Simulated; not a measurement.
CrAgS2:

```
Ag Cr S
1.0
     1.74870    1.00961    6.82700
    -1.74870    1.00961    6.82700
     0.00000   -2.01922    6.82700
Ag Cr S
1 1 2
Direct
  0.84400 0.84400 0.84400
  0.00000 0.00000 0.00000
  0.26590 0.26590 0.26590
  0.72870 0.72870 0.72870
```

```yaml
Program: an electronic-structure code
Task: single point
Functional: PBE
Potentials_or_basis: built-in PAW
Cutoff: "420 eV (not typed: the program's choice for these potentials)"
k_mesh: 9 × 9 × 9
Occupations: fermi-dirac, width 0.05 eV
Spin: collinear spin, ferromagnetic start
Starting_moments: "[0.0, 3.0, 0.0, 0.0] μB"
```

On this cell: pressure 1.1 GPa; largest force 0.542 eV/Å; net moment 3.00 μB per cell; site moments Ag +0.01; Cr +2.66; S -0.02, -0.06 μB; band gap on the k mesh 0.75 eV, indirect (least direct gap 0.90 eV).

The same run follows on a disturbed copy (atoms moved at random, drawn with an rms of 0.05 Å):

```
CELL_PARAMETERS angstrom
1.74870 1.00961 6.82700
-1.74870 1.00961 6.82700
0.00000 -2.01922 6.82700
ATOMIC_POSITIONS crystal
Ag 0.85196 0.85027 0.83493
Cr 0.99855 0.01380 0.98779
S 0.26327 0.26707 0.27572
S 0.72173 0.73364 0.72733
```

Problem. What does the disturbed cell give?

Solution. The energy moves by -0.1 meV/atom; pressure 1.8 GPa; largest force 0.484 eV/Å; net moment 3.00 μB per cell; site moments Ag +0.01; Cr +2.62; S -0.01, -0.05 μB; band gap on the k mesh 0.72 eV, indirect (least direct gap 0.93 eV).

Forces in eV/Å, atoms in the order of the input:
```
Ag   0.003 -0.020  0.056
Cr   0.103 -0.467  0.069
S   -0.086  0.305 -0.233
S   -0.021  0.182  0.108
```

Stress tensor (GPa, compression positive):
```
 2.03  0.09  0.13
 0.09  2.18 -0.36
 0.13 -0.36  1.20
```

Caveats: odd divisions of the mesh miss points on the zone boundary, where band edges often lie, so the gap on the mesh can be too wide; a cell with one magnetic atom can't hold antiferromagnetic order, which such compounds often take.

A k mesh can miss the band edges.

Run times: of two timed runs behind this (PBE single point; inputs of 4 atoms), the shorter took 87 s of wall time and the longer 3.3 min, on one thread of Intel Xeon at 2.3 GHz. Launch command: `dft run input.yaml --threads 1 --pin off --max-ram 3584MiB --backend cpu --events-out ev --progress --plain --runs-dir out`. The hosts were shared with other jobs. The program was a development build.
